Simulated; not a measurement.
**SiO2 (I-42d): Pb in place of Si**

Aim: put Pb in place of Si into a supercell of SiO2 (I-42d) with 24 atoms, relax the atoms and find what it costs and how the neighbours respond.

Method: DFT PBEsol, scalar-relativistic, plane waves, PAW.

3 further runs of the same task are left out: 3 set aside as unsound or not needed.

## Step 1: Starting point

The cell holds 24 atoms (O16PbSi7): a = 7.045 Å, b = 7.045 Å, c = 7.335 Å, α = 90.00°, β = 90.00°, γ = 90.00°.

The coordinates of this cell stand in the input of its own run.

The host was relaxed before at PBEsol: a = 4.982 Å, b = 4.982 Å, c = 7.335 Å, α = 90.00°, β = 90.00°, γ = 90.00° (conventional cell), 15.171 Å³/atom.

Places, in fractions of the supercell: Pb in place of Si at (0.500, 0.000, 0.500). The start keeps the symmetry of the ideal site.

Earlier runs gave the host's free energy in this supercell, -13972.985 eV, its gap, 5.82 eV.

## Step 2: Charge 0, atoms relaxed

Input file input.yaml:

```yaml
crystal:
  lattice:
    - [4.981749744, 4.981749744, 0.0]
    - [4.981749744, -4.981749744, 0.0]
    - [0.0, 0.0, -7.3354252818]
  atoms:
    - { symbol: Pb, position: [0.5, 0.0, 0.5] }
    - { symbol: Si, position: [0.5, 0.5, 0.0] }
    - { symbol: Si, position: [0.0, 0.5, 0.5] }
    - { symbol: Si, position: [0.0, 0.0, 0.0] }
    - { symbol: Si, position: [0.25, 0.25, 0.25] }
    - { symbol: Si, position: [0.25, 0.75, 0.75] }
    - { symbol: Si, position: [0.75, 0.75, 0.25] }
    - { symbol: Si, position: [0.75, 0.25, 0.75] }
    - { symbol: O, position: [0.1732143199, 0.4232143199, 0.375] }
    - { symbol: O, position: [0.1732143199, 0.9232143199, 0.875] }
    - { symbol: O, position: [0.6732143199, 0.9232143199, 0.375] }
    - { symbol: O, position: [0.6732143199, 0.4232143199, 0.875] }
    - { symbol: O, position: [0.4232143199, 0.3267856801, 0.125] }
    - { symbol: O, position: [0.4232143199, 0.8267856801, 0.625] }
    - { symbol: O, position: [0.9232143199, 0.8267856801, 0.125] }
    - { symbol: O, position: [0.9232143199, 0.3267856801, 0.625] }
    - { symbol: O, position: [0.0767856801, 0.1732143199, 0.125] }
    - { symbol: O, position: [0.0767856801, 0.6732143199, 0.625] }
    - { symbol: O, position: [0.5767856801, 0.6732143199, 0.125] }
    - { symbol: O, position: [0.5767856801, 0.1732143199, 0.625] }
    - { symbol: O, position: [0.3267856801, 0.0767856801, 0.375] }
    - { symbol: O, position: [0.3267856801, 0.5767856801, 0.875] }
    - { symbol: O, position: [0.8267856801, 0.5767856801, 0.375] }
    - { symbol: O, position: [0.8267856801, 0.0767856801, 0.875] }
  host:
    lattice:
      - [-2.490874872, 2.490874872, 3.6677126409]
      - [2.490874872, -2.490874872, 3.6677126409]
      - [2.490874872, 2.490874872, -3.6677126409]
    atoms:
      - { symbol: Si, position: [0.0, 0.0, 0.0] }
      - { symbol: Si, position: [0.75, 0.25, 0.5] }
      - { symbol: O, position: [0.375, 0.2214286398, 0.3464286398] }
      - { symbol: O, position: [0.9714286398, 0.625, 0.8464286398] }
      - { symbol: O, position: [0.7785713602, 0.125, 0.1535713602] }
      - { symbol: O, position: [0.875, 0.0285713602, 0.6535713602] }
basis:
  ecutwfc: 420
  xc_grid: 2
kpoints:
  mp_grid: { grid: [2, 2, 2], shift: [0.5, 0.5, 0.5] }
hamiltonian:
  xc: pbesol
scf:
  occupations: { method: gaussian, width: 0.02 }
output:
  forces: true
  stress: false
  eigenvalues: true
  charged_corrections: { defect_position: [0.5, 0.0, 0.5] }
  write_density: true
  write_potential: true
  elf: true
  volumetric_format: npy
relax:
  adjacent_minimum: "off"
  f_tol: 0.03
  max_steps: 40
```

Started as:

```console
dft run input.yaml --threads 8 --pin off --max-ram 16384MiB --backend cpu --events-out ev --progress --plain --runs-dir out
```

The program printed, shortened:

```text
Warning: RAYON_NUM_THREADS=8 ignored (pool sized by the plan → 8); use --threads N
[...]
Pseudopotentials: kind: paw
Pseudopotential: Pb, paw, valence charge 14, recommended cutoff 420 eV (normal), Pb.paw
Pseudopotential: Si, paw, valence charge 4, recommended cutoff 420 eV (normal), Si.paw
Pseudopotential: O, paw, valence charge 6, recommended cutoff 420 eV (normal), O.paw
Functional definition: PBEsol
[...]
Crystal: 24 atoms, lattice volume = 364.099 Å³
Basis set: ecut = 420 eV, 7109 PW (Γ), exchange–correlation on 96×96×100 points (8 copies of the dense FFT grid, shifted against one another)
Bands: 93, of which v1, the nominal top of the filled ones, is band 69 counted from 1 (68 counted from 0)
Symmetry: 4 space group operations
Space group: P-4 (ITA 81), of the structure as read, at distance tolerance 7.1e-5 Å
k-points: 1 of 8 (time reversal used)
[...]
SCF iter   1: F=—  HF=-25084.404105 eV  |F-HF|=—  |Δ(HF+E_count)|=         —  Δρ=1.03e-2  dr2=3.15e-1  ethr=1.77e-3  ⟨swp⟩=8.0  Hψ=551  notcnv=0  defer=10
[...]
relax step   1: F+E_penalty+E_count = -25084.32970508 eV  Δ(F+E_penalty+E_count) = +0.000e0 eV  max|allowed force component| = 1.968e1 eV/Å  Δτ_max = 0.0000 Å  (6 SCF iters, dr2 threshold 2.25e-5 eV, accepted)
[...]
relax step   3: F+E_penalty+E_count = -25097.67865088 eV  Δ(F+E_penalty+E_count) = -1.997e0 eV  max|allowed force component| = 1.856e0 eV/Å  Δτ_max = 0.1303 Å  (6 SCF iters, dr2 threshold 1.00e-4 eV, accepted)
[...]
relax step   4: F+E_penalty+E_count = -25098.72192653 eV  Δ(F+E_penalty+E_count) = -1.043e0 eV  max|allowed force component| = 5.758e-1 eV/Å  Δτ_max = 0.2000 Å  (6 SCF iters, dr2 threshold 1.00e-4 eV, accepted)
[...]
SCF iter   5: F=—  HF=-25098.851176 eV  |F-HF|=—  |Δ(HF+E_count)|=   1.52e-4  Δρ=1.46e-4  dr2=6.32e-5  ethr=1.80e-7  ⟨swp⟩=2.0  Hψ=156  notcnv=0  defer=20
```

## Step 3: The output, continued: Pb_Si, charge +0, atoms relaxed at the host's cell

The log, continued:

```text
SCF iter   6: F=-25098.851167 eV  HF=-25098.851167 eV  |F-HF|=7.23e-7  |Δ(HF+E_count)|=   9.82e-6  Δρ=4.89e-5  dr2=7.73e-6  ethr=2.31e-8  ⟨swp⟩=22.0  Hψ=1110  notcnv=0
SCF 5 converged in 6 iterations: F = -25098.851167 eV  dr2 = 7.73e-6
relax step   5: F+E_penalty+E_count = -25098.85116734 eV  Δ(F+E_penalty+E_count) = -1.292e-1 eV  max|allowed force component| = 4.087e-1 eV/Å  Δτ_max = 0.0837 Å  (6 SCF iters, dr2 threshold 3.19e-5 eV, accepted)
SCF iter   1: F=—  HF=-25099.013915 eV  |F-HF|=—  |Δ(HF+E_count)|=         —  Δρ=1.43e-2  dr2=3.81e-1  ethr=2.60e-3  ⟨swp⟩=6.0  Hψ=267  notcnv=0  defer=16
preconditioner: auto → Resta (q_TF=auto, 2.321 Å⁻¹)  ε∞=2.9  [insulator: Δε(μ)=3.060 eV  Ē_g=16.417 eV  σ=0.020 eV  W_gap=1.00  n_scr=80 (ndim 8)  ℏωp=22.9 eV  f_vac=0.225  D(μ)=0.00/eV (n_scr^D=0)  ε∞_Penn≈2.9]
SCF iter   2: F=—  HF=-25098.931538 eV  |F-HF|=—  |Δ(HF+E_count)|=   8.24e-2  Δρ=7.30e-3  dr2=1.05e-1  ethr=2.76e-4  ⟨swp⟩=2.0  Hψ=145  notcnv=0  defer=19
SCF iter   3: F=—  HF=-25098.914306 eV  |F-HF|=—  |Δ(HF+E_count)|=   1.72e-2  Δρ=3.53e-3  dr2=3.19e-2  ethr=7.62e-5  ⟨swp⟩=2.0  Hψ=127  notcnv=0  defer=19
SCF iter   4: F=—  HF=-25098.906548 eV  |F-HF|=—  |Δ(HF+E_count)|=   7.76e-3  Δρ=5.41e-4  dr2=5.63e-4  ethr=2.31e-5  ⟨swp⟩=2.0  Hψ=124  notcnv=0  defer=19
SCF iter   5: F=—  HF=-25098.907175 eV  |F-HF|=—  |Δ(HF+E_count)|=   6.27e-4  Δρ=2.46e-4  dr2=1.55e-4  ethr=4.08e-7  ⟨swp⟩=2.0  Hψ=141  notcnv=0  defer=19
SCF iter   6: F=—  HF=-25098.907163 eV  |F-HF|=—  |Δ(HF+E_count)|=   1.19e-5  Δρ=7.62e-5  dr2=1.62e-5  ethr=1.16e-8  ⟨swp⟩=20.0  Hψ=1024  notcnv=0
SCF iter   7: F=-25098.907175 eV  HF=-25098.907173 eV  |F-HF|=2.24e-6  |Δ(HF+E_count)|=   9.98e-6  Δρ=2.13e-5  dr2=1.65e-6  ethr=1.16e-8  ⟨swp⟩=14.0  Hψ=898  notcnv=0
SCF 6 converged in 7 iterations: F = -25098.907175 eV  dr2 = 1.65e-6
relax step   6: F+E_penalty+E_count = -25098.90717527 eV  Δ(F+E_penalty+E_count) = -5.601e-2 eV  max|allowed force component| = 2.314e-1 eV/Å  Δτ_max = 0.1171 Å  (7 SCF iters, dr2 threshold 1.61e-5 eV, accepted)
SCF iter   1: F=—  HF=-25098.918194 eV  |F-HF|=—  |Δ(HF+E_count)|=         —  Δρ=1.80e-3  dr2=7.14e-3  ethr=4.07e-5  ⟨swp⟩=4.0  Hψ=198  notcnv=0  defer=19
preconditioner: auto → Resta (q_TF=auto, 2.321 Å⁻¹)  ε∞=2.9  [insulator: Δε(μ)=3.005 eV  Ē_g=16.434 eV  σ=0.020 eV  W_gap=1.00  n_scr=80 (ndim 8)  ℏωp=22.9 eV  f_vac=0.225  D(μ)=0.00/eV (n_scr^D=0)  ε∞_Penn≈2.9]
SCF iter   2: F=—  HF=-25098.916748 eV  |F-HF|=—  |Δ(HF+E_count)|=   1.45e-3  Δρ=9.05e-4  dr2=2.00e-3  ethr=5.18e-6  ⟨swp⟩=2.0  Hψ=141  notcnv=0  defer=19
SCF iter   3: F=—  HF=-25098.916307 eV  |F-HF|=—  |Δ(HF+E_count)|=   4.40e-4  Δρ=4.32e-4  dr2=5.34e-4  ethr=1.45e-6  ⟨swp⟩=2.0  Hψ=119  notcnv=0  defer=19
SCF iter   4: F=—  HF=-25098.916170 eV  |F-HF|=—  |Δ(HF+E_count)|=   1.38e-4  Δρ=7.28e-5  dr2=1.75e-5  ethr=3.87e-7  ⟨swp⟩=2.0  Hψ=119  notcnv=0  defer=19
SCF iter   5: F=-25098.916172 eV  HF=-25098.916174 eV  |F-HF|=1.52e-6  |Δ(HF+E_count)|=   3.77e-6  Δρ=3.65e-5  dr2=3.75e-6  ethr=1.24e-8  ⟨swp⟩=20.0  Hψ=1026  notcnv=0
SCF 7 converged in 5 iterations: F = -25098.916172 eV  dr2 = 3.75e-6
relax step   7: F+E_penalty+E_count = -25098.91617223 eV  Δ(F+E_penalty+E_count) = -8.997e-3 eV  max|allowed force component| = 2.534e-2 eV/Å  Δτ_max = 0.0156 Å  (5 SCF iters, dr2 threshold 1.72e-5 eV, accepted)
iter 1 solved again at ethr=2.72e-9 eV; its pass at ethr=3.10e-3 eV (dr2=3.76e-6 eV) is discarded
SCF iter   1: F=—  HF=-25098.915905 eV  |F-HF|=—  |Δ(HF+E_count)|=         —  Δρ=3.65e-5  dr2=3.76e-6  ethr=2.72e-9  ⟨swp⟩=1.0  Hψ=222  notcnv=0
preconditioner: auto → Resta (q_TF=auto, 2.321 Å⁻¹)  ε∞=2.9  [insulator: Δε(μ)=3.027 eV  Ē_g=16.430 eV  σ=0.020 eV  W_gap=1.00  n_scr=80 (ndim 8)  ℏωp=22.9 eV  f_vac=0.225  D(μ)=0.00/eV (n_scr^D=0)  ε∞_Penn≈2.9]
SCF iter   2: F=—  HF=-25098.916173 eV  |F-HF|=—  |Δ(HF+E_count)|=   2.68e-4  Δρ=9.69e-6  dr2=5.76e-7  ethr=2.72e-9  ⟨swp⟩=2.0  Hψ=142  notcnv=0
SCF iter   3: F=—  HF=-25098.916174 eV  |F-HF|=—  |Δ(HF+E_count)|=   2.49e-7  Δρ=5.69e-6  dr2=2.45e-7  ethr=7.25e-11  ⟨swp⟩=10.0  Hψ=641  notcnv=0
SCF iter   4: F=-25098.916174 eV  HF=-25098.916174 eV  |F-HF|=1.04e-8  |Δ(HF+E_count)|=   2.86e-7  Δρ=1.54e-6  dr2=1.02e-8  ethr=7.25e-11  ⟨swp⟩=8.0  Hψ=657  notcnv=0
SCF 8 converged in 4 iterations: F = -25098.916174 eV  dr2 = 1.02e-8
relax step   8: F+E_penalty+E_count = -25098.91617392 eV  Δ(F+E_penalty+E_count) = -1.695e-6 eV  max|allowed force component| = 2.535e-2 eV/Å  Δτ_max = 0.0000 Å  (4 SCF iters, accepted)
SCF converged after 4 iterations
Free energy (F): -25098.916174 eV
Harris-Foulkes:  -25098.916174 eV  (|F-HF|=1.04e-8)
Internal energy: -25098.916174 eV  (E = F + TS)
E sigma→0 (E₀):  -25098.916174 eV
Fermi energy:    2.827246 eV
--- Per-component energies (eV) ---
  E_band       = -799.061170
  E_kinetic    = 3444.368477
  E_local      = -10390.061794  (includes V_loc(G=0)·N_el)
  E_nonlocal   = 1301.412271
  E_hartree    = 3882.305984
  E_xc         = -1770.013452
  E_vxc        = -1960.196352  (∫ρ·V_xc dr)
  E_paw        = -16212.009429  (= ΣΔE_a)
  E_vpaw       = -959.237059  (= ΣTr[D̂ρ^β])
  E_aug_tail   = 0.040713  (compensation charges beyond the density's cutoff)
  E_ewald      = -5355.806591
  E_core_change = 0.847648  (= ΣΔE_core)
  E_smearing   = -0.000000  (= −TS)
  E_closure    = 0.000000  (closes the sum)
  Σ components = -25098.916174   (vs F -25098.916174, Δ=0.00e0)
--- Forces (eV/Å), atoms counted from 1 ---
  atom   1  Pb    -0.00000000    -0.00000000     0.00000000
  atom   2  Si    -0.00000000     0.00000000    -0.02534877
  atom   3  Si    -0.00000000     0.00000000     0.00000000
  atom   4  Si    -0.00000000    -0.00000000     0.02534877
  atom   5  Si    -0.01383381    -0.00006036     0.00295814
  atom   6  Si    -0.00006036     0.01383381    -0.00295814
  atom   7  Si     0.01383381     0.00006036     0.00295814
  atom   8  Si     0.00006036    -0.01383381    -0.00295814
  atom   9  O      0.00226945    -0.01036770    -0.00699228
  atom  10  O     -0.00507389    -0.01266168    -0.01001267
  atom  11  O     -0.00136611     0.00173466     0.00638863
  atom  12  O      0.00457495     0.01239304     0.01076861
  atom  13  O      0.01266168    -0.00507389     0.01001267
  atom  14  O     -0.00173466    -0.00136611    -0.00638863
  atom  15  O     -0.01239304     0.00457495    -0.01076861
  atom  16  O      0.01036770     0.00226945     0.00699228
  atom  17  O      0.01239304    -0.00457495    -0.01076861
  atom  18  O     -0.01036770    -0.00226945     0.00699228
  atom  19  O     -0.01266168     0.00507389     0.01001267
  atom  20  O      0.00173466     0.00136611    -0.00638863
  atom  21  O      0.00136611    -0.00173466     0.00638863
  atom  22  O     -0.00457495    -0.01239304     0.01076861
  atom  23  O     -0.00226945     0.01036770    -0.00699228
  atom  24  O      0.00507389     0.01266168    -0.01001267
  max |Σ_I F_I| component: 1.04e-17 eV/Å
--- Band table (eV) ---
  k-point 0: bands = ["-17.5696", "-17.2507", "-17.2286", "-16.9083", "-16.5519", "-16.5173", "-16.1514", "-15.8857", "-15.8560", "-15.8431", "-15.8190", "-15.7723", "-15.7186", "-15.6970", "-15.6619", "-15.6113", "-13.5100", "-13.4595", "-12.8858", "-12.8501", "-12.8468", "-7.2258", "-6.4766", "-6.3906", "-6.0422", "-5.1978", "-5.0067", "-4.8599", "-4.2303", "-3.9911", "-3.7653", "-3.7096", "-3.6313", "-3.4986", "-2.6255", "-2.5641", "-2.3441", "-1.5499", "-1.4651", "-1.3703", "-1.2943", "-1.1828", "-1.0909", "-0.9520", "-0.8441", "-0.7774", "-0.7058", "-0.5963", "-0.4623", "-0.3904", "-0.2428", "-0.2084", "-0.0874", "-0.0146", "0.0581", "0.1388", "0.2631", "0.3279", "0.4573", "0.5546", "0.6766", "0.7995", "0.8429", "0.8907", "1.0568", "1.0655", "1.1655", "1.2477", "1.3134", "4.3411", "8.1014", "8.8359", "8.9944", "9.4442", "9.9038", "9.9989", "10.2785", "10.5266", "10.7602", "10.8450", "10.9569", "11.0236", "11.2081", "11.3113", "11.5222", "11.7395", "11.8413", "11.9115", "12.0921", "12.2496", "12.3777", "12.5056", "12.5935"]
--- Relaxed structure (8 steps of the walk, 8 accepted, 0 SCFs on fresh bases) ---
  F+E_penalty+E_count = -25098.91617392 eV   max|allowed force component| = 2.535e-2 eV/Å
  atoms:
    - { symbol: Pb, position: [0.49999999999999994, 0.0, 0.49999999999999994] }
    - { symbol: Si, position: [0.49999999999999994, 0.49999999999999994, 0.03294199610283613] }
    - { symbol: Si, position: [0.0, 0.49999999999999994, 0.49999999999999994] }
    - { symbol: Si, position: [-1.1607190011007052e-19, 5.585960192797117e-19, -0.03294199610283613] }
    - { symbol: Si, position: [0.22871709375356875, 0.2359316954975864, 0.2350217652327751] }
    - { symbol: Si, position: [0.2640683045024135, 0.7287170937535686, 0.7649782347672248] }
    - { symbol: Si, position: [0.7712829062464311, 0.7640683045024134, 0.2350217652327751] }
    - { symbol: Si, position: [0.7359316954975865, 0.2712829062464313, 0.7649782347672248] }
    - { symbol: O, position: [0.1551689214444071, 0.39863825597314784, 0.37207365378641877] }
    - { symbol: O, position: [0.18132561159469135, 0.9270026891515797, 0.8483591608573061] }
    - { symbol: O, position: [0.7335187340671837, 0.9645885695451898, 0.33923738398724257] }
    - { symbol: O, position: [0.6843657254971711, 0.4307664022136533, 0.9170221585548556] }
    - { symbol: O, position: [0.4270026891515795, 0.31867438840530865, 0.15164083914269402] }
    - { symbol: O, position: [0.4645885695451897, 0.7664812659328162, 0.6607626160127575] }
    - { symbol: O, position: [0.9307664022136535, 0.8156342745028289, 0.0829778414451443] }
    - { symbol: O, position: [0.898638255973148, 0.3448310785555929, 0.6279263462135812] }
    - { symbol: O, position: [0.0692335977863466, 0.18436572549717115, 0.0829778414451443] }
    - { symbol: O, position: [0.10136174402685222, 0.6551689214444072, 0.6279263462135812] }
    - { symbol: O, position: [0.5729973108484203, 0.6813256115946911, 0.15164083914269402] }
    - { symbol: O, position: [0.5354114304548102, 0.23351873406718368, 0.6607626160127575] }
    - { symbol: O, position: [0.26648126593281624, 0.035411430454810225, 0.33923738398724257] }
    - { symbol: O, position: [0.31563427450282877, 0.5692335977863466, 0.9170221585548556] }
    - { symbol: O, position: [0.8448310785555929, 0.6013617440268523, 0.37207365378641877] }
    - { symbol: O, position: [0.8186743884053087, 0.07299731084842037, 0.8483591608573061] }
```

Run time: 11 s. Hardware: 8 threads of Arm Neoverse V2, shared host; peak memory 0.53 GiB.

Step by step:

```csv
step,energy from step 1 (eV/cell),largest force component (eV/Å)
1,0.0000,19.6755
2,-11.3519,3.8854
3,-13.3489,1.8557
4,-14.3922,0.5758
5,-14.5215,0.4087
6,-14.5775,0.2314
7,-14.5865,0.0253
8,-14.5865,0.0253
```

Step 1 is the start. Step 8 solves the same geometry again.

The largest move, 0.58 Å, is shared by several atoms, O11 among them.

Result: free energy -25098.916 eV, gap on the mesh 3.03 eV.

Density in a lattice plane of the grid's cell (edges 7.05 and 7.34 Å, at 0.000 of the third edge), which holds Pb and Si.

Ten even steps from ' ' (0.00 e/Å³) to '@' (10.34 e/Å³):
```
                                                
      ......                          ......    
      ..::::..                      ..::::..    
        ....                          ....      
                                                
                                                
                                                
                      ......                    
                    ::==**==::                  
                  ..--##@@##--..                
                    ::==**==::                  
          ..::::..    ......    ..::::..        
          --**++::              ::++**--        
          ::====..              ..====::        
            ....                  ....          
                                                
                                                
                                                
                                                
                                                
```
Columns run along the first of these edges and rows up along the second, over one cell in 24 and 20 even steps from the bottom left corner. Atoms in the plane (fractional): Pb at (0.50, 0.50), Si at (1.00, 0.97).

ELF in the same plane.

Values, 12 rows by 12 columns:
```
0.06 0.67 0.79 0.79 0.46 0.02 0.00 0.02 0.46 0.79 0.79 0.67
0.19 0.75 0.82 0.86 0.46 0.01 0.01 0.01 0.46 0.86 0.82 0.75
0.06 0.50 0.78 0.68 0.08 0.02 0.03 0.02 0.08 0.68 0.78 0.50
0.01 0.09 0.23 0.06 0.04 0.17 0.20 0.17 0.04 0.06 0.23 0.09
0.00 0.00 0.01 0.03 0.22 0.37 0.19 0.37 0.22 0.03 0.01 0.00
0.00 0.04 0.29 0.33 0.21 0.17 0.00 0.17 0.21 0.33 0.29 0.04
0.00 0.26 0.78 0.84 0.61 0.27 0.19 0.27 0.61 0.84 0.78 0.26
0.00 0.24 0.83 0.69 0.80 0.30 0.20 0.30 0.80 0.69 0.83 0.24
0.01 0.03 0.49 0.82 0.80 0.30 0.03 0.30 0.80 0.82 0.49 0.03
0.08 0.07 0.04 0.20 0.29 0.06 0.01 0.06 0.29 0.20 0.04 0.07
0.20 0.28 0.10 0.02 0.01 0.00 0.00 0.00 0.01 0.02 0.10 0.28
0.13 0.11 0.22 0.17 0.05 0.00 0.00 0.00 0.05 0.17 0.22 0.11
```
Columns run along the first of these edges and rows up along the second, over one cell in 12 and 12 even steps from the bottom left corner. Atoms in the plane (fractional): Pb at (0.50, 0.50), Si at (1.00, 0.97).

Both are smooth fields of the valence electrons: close to the nuclei they are not physical.

Maxima of ELF outside the ion cores: 0.88 beside O, off the lines to its neighbours, 0.7 Å from O; 0.85 in the shell around O, 0.7 Å from O; 0.85 on the O–Si line, 0.7 Å from O.

## Step 4: The neighbours

| state | neighbours of the first change (round the atom where it ends) | largest move from the ideal sites (Å) | cell moment (μB) | gap on the mesh (eV) |
| --- | --- | --- | --- | --- |
| ideal sites | 4 O at 1.62 Å |  | 0.00 |  |
| charge 0 | 4 O at 2.04 Å | 0.58 | 0.00 | 3.03 |

## Step 5: What came out

| quantity | value |
| --- | --- |
| formation energy, neutral | 7.52 eV |
| largest move, neutral | 0.58 Å |

**Reading.** With atoms taken from and given to the elements' standard states, the neutral defect costs 7.52 eV; that is one limit of the chemical potentials, and it holds no correction for gases. In the neutral cell the 4 nearest neighbours move out by 0.42 Å on average. A cell of 24 atoms is small: the defect feels its images, and no test of size was made. Spin–orbit coupling is left out.
